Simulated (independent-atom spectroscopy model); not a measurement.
## Photoelectron survey of TlBiS₂

Material: TlBiS₂, density 7.456 g/cm³ (from a cell in the Crystallography Open Database). Simulated without chemical shifts from Dirac-Slater cross sections, dipole angular factors and TPP-2M paths; analyser transmission is flat. The TPP-2M gap parameter is set to 0, which shortens the paths if the solid is an insulator. Listed are full shells bound by more than 14 eV, with kinetic energy above 150 eV and area above 1 % of the strongest (a doublet is listed only if both partners pass the cuts on binding and kinetic energy, and then whole if its stronger partner passes 1 %); Auger lines and the 2s levels of N, O and F are left out, and shallow levels are bands in real solids.

Conditions: photon energy 1486.7 eV, 45° between source and analyser.

| binding energy (eV) | assignment | relative intensity |
| --- | --- | --- |
| 23.8 | Bi 5d5/2 | 13.2 |
| 26.9 | Bi 5d3/2 | 9.4 |
| 73.5 | Tl 5p3/2 | 8.8 |
| 92.6 | Bi 5p3/2 | 9.9 |
| 94.6 | Tl 5p1/2 | 3.5 |
| 117.8 | Tl 4f7/2 | 85.6 |
| 119.0 | Bi 5p1/2 | 3.7 |
| 122.2 | Tl 4f5/2 | 67.1 |
| 136.0 | Tl 5s | 3.4 |
| 157.0 | Bi 4f7/2 | 100.0 |
| 159.3 | Bi 5s | 3.6 |
| 162.3 | Bi 4f5/2 | 78.4 |
| 162.5 | S 2p3/2 | 15.6 |
| 163.6 | S 2p1/2 | 8.0 |
| 230.9 | S 2s | 17.3 |
| 385.0 | Tl 4d5/2 | 77.8 |
| 405.7 | Tl 4d3/2 | 53.3 |
| 440.1 | Bi 4d5/2 | 80.2 |
| 464.0 | Bi 4d3/2 | 54.7 |
| 609.5 | Tl 4p3/2 | 32.0 |
| 678.8 | Bi 4p3/2 | 31.9 |
| 720.5 | Tl 4p1/2 | 9.9 |
| 805.2 | Bi 4p1/2 | 9.0 |
| 846.2 | Tl 4s | 7.5 |
| 939.0 | Bi 4s | 6.8 |
